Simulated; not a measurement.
Runs of the program on CuO. It takes space group Cccm (No. 66, orthorhombic). The conventional cell has a = 3.982 Å, b = 4.307 Å, c = 5.156 Å, α = 90.00°, β = 90.00°, γ = 90.00°. Around Cu (site symmetry 2/m) lie 4 O at 1.95 Å. O (site symmetry 222) has 4 Cu at 1.95 Å as nearest neighbours. Measurements of this composition are mostly on another form, of space group No. 15.

```csv
task,level,potentials or basis,k mesh,cutoff (eV),mesh quality,gap on the mesh (eV),pressure (GPa),V0 of scaled cells (Å³/atom),B0 (GPa)
projected density of states,r2SCAN,built-in PAW,5 × 5 × 3,500,coarse,none,-5.1,-,-
equation of state,PBE,PseudoDojo standard,9 × 9 × 5,1252,not flagged,-,-,11.14,153
equation of state,PBE,built-in PAW,9 × 9 × 5,420,not flagged,-,-,11.16,(b)
projected density of states,revPBE,built-in PAW,5 × 5 × 3,420,coarse,none,4.9,-,-
projected density of states,r2SCAN0,built-in PAW,5 × 5 × 3,500,coarse,none,(a),-,-
projected density of states,BLYP,built-in PAW,5 × 5 × 3,420,coarse,none,7.0,-,-
projected density of states,RPBE,built-in PAW,5 × 5 × 3,420,coarse,none,6.3,-,-
projected density of states,PBE,built-in PAW,5 × 5 × 3,420,coarse,none,1.2,-,-
```

Alike in all rows: no spin polarisation; cell as given; smearing fermi-dirac 0.05 eV.

Question: Estimate the missing entries.

Answer: (a) -7.3; (b) 152.

Caveats: some runs use coarse meshes; the run has no spin polarisation; semilocal functionals often make such compounds metallic where correlation or magnetic order opens a gap, which also shifts bond lengths (some runs); the PAW data sets come from PBE, with cores solved anew for the run's functional, which leaves a small shift of forces and pressure (some runs); the cell was scaled at fixed shape and fractional positions, which overstates the stiffness of a crystal with free parameters, most of all of layers and chains (some runs); the thresholds are loose for stress (some runs).

A gap of «none» marks a metal or a gap under the smearing width.

Time and hardware: 8 timed runs behind this (inputs of 4 atoms) took 2.6 to 60 s of wall time each (median 4.4 s), on 2 threads of Arm Neoverse V1 or Arm Neoverse V2. The hosts were shared, and the program was a development build.
